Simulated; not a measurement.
Input for the program (plane-wave DFT, PAW):

```yaml
crystal:
  lattice:
    - [2.7280011685, 0.0, 0.0]
    - [-1.3640005842, 2.3625183135, 0.0]
    - [0.0, 0.0, 4.226]
  atoms:
    - { symbol: Li, position: [0.0, 0.0, 0.5] }
    - { symbol: Pt, position: [0.6666666667, 0.3333333333, 0.0] }
basis:
  ecutwfc: 420
kpoints:
  mp_grid: { grid: [18, 18, 10] }
hamiltonian:
  xc: pbe
scf:
  occupations: { method: gaussian, width: 0.1 }
output:
  forces: true
  stress: true
  eigenvalues: true
relax:
  adjacent_minimum: "off"
  f_tol: 0.005
  max_steps: 80
  cell: { stress_tol: 0.05 }
```

Run as
```bash
dft run input.yaml --threads 1 --pin off --max-ram 2560MiB --backend cpu --events-out ev --progress --plain --runs-dir out
```

All numbers below come from DFT PBE, scalar-relativistic, plane waves, PAW.

Part of what the program printed, abridged (final results; tables in files aren't shown):

```
SCF 5 converged in 6 iterations: F = -12728.925157 eV  dr2 = 1.92e-14
SCF converged after 6 iterations
Free energy (F): -12728.925157 eV
Harris-Foulkes:  -12728.925157 eV  (|F-HF|=3.64e-12)
Internal energy: -12728.920500 eV  (E = F + TS)
E sigma→0 (E₀):  -12728.922829 eV
Entropy (-TS):   -0.004656 eV (-2.328 meV/atom)
Fermi energy:    13.691981 eV
--- Per-component energies (eV) ---
  E_band       = -350.660905
  E_kinetic    = 661.069069
  E_local      = -2421.060531  (includes V_loc(G=0)·N_el)
  E_nonlocal   = 166.236859
  E_hartree    = 931.282013
  E_xc         = -273.280725
  E_vxc        = -317.619488  (∫ρ·V_xc dr)
  E_paw        = -9475.195466  (= ΣΔE_a)
  E_vpaw       = -301.851076  (= ΣTr[D̂ρ^β])
  E_aug_tail   = 0.000230  (compensation charges beyond the density's cutoff)
  E_ewald      = -2317.971950
  E_smearing   = -0.004656  (= −TS)
--- Forces (eV/Å), atoms counted from 1 ---
  atom   1  Li     0.00000000     0.00000000     0.00000000
  atom   2  Pt     0.00000000     0.00000000     0.00000000
--- Stress (GPa, compression-positive) ---
        0.011736       0.000000       0.000000
        0.000000       0.011736       0.000000
        0.000000       0.000000       0.018807
  P = ⅓ Tr σ = 0.0141 GPa (0.141 kbar)
--- Band table (eV; the first three rows and the last of 222) ---
  k-point 0: bands = ["-84.5183", "-38.6221", "-38.6221", "-38.5995", "-32.0011", "5.6070", "9.1006", "10.5020", "10.5020", "12.7571", "12.7571", "14.0914", "20.8600", "29.4514", "30.0716"]
  k-point 1: bands = ["-84.5183", "-38.6221", "-38.6221", "-38.5998", "-32.0007", "5.6292", "9.1539", "10.5033", "10.5033", "12.7513", "12.7513", "13.8176", "21.2381", "29.4115", "30.0780"]
  k-point 2: bands = ["-84.5183", "-38.6221", "-38.6221", "-38.6004", "-31.9998", "5.6876", "9.3191", "10.5068", "10.5068", "12.7364", "12.7364", "13.1478", "22.2158", "29.3050", "30.0656"]
  k-point 221: bands = ["-84.4914", "-38.8891", "-38.8880", "-38.5451", "-31.9561", "9.8140", "10.0614", "10.1743", "10.2962", "11.8319", "16.3770", "18.7270", "19.4827", "20.0918", "21.1010"]
--- Relaxed structure (4 steps of the walk, 4 accepted, 1 SCFs on fresh bases) ---
  F+E_penalty+E_count = -12728.92515685 eV   max|allowed force component| = 2.776e-17 eV/Å   (the final SCF, on the basis selected at the relaxed cell)
  cell:  # Å, volume = 27.8967 Å³
    - [2.76000409, 0.0, 0.0]
    - [-1.38000204, 2.39023365, 0.0]
    - [0.0, 0.0, 4.22865612]
  atoms:
    - { symbol: Li, position: [0.0, 0.0, 0.49999999] }
    - { symbol: Pt, position: [0.66666666, 0.33333333, 0.0] }
```

The relaxation met its thresholds.

The run took 46 s on 1 thread of Arm Neoverse V1, with other jobs on the host, peak memory 0.4 GiB.

Spin–orbit coupling is left out, which can shift energies with elements as heavy as these.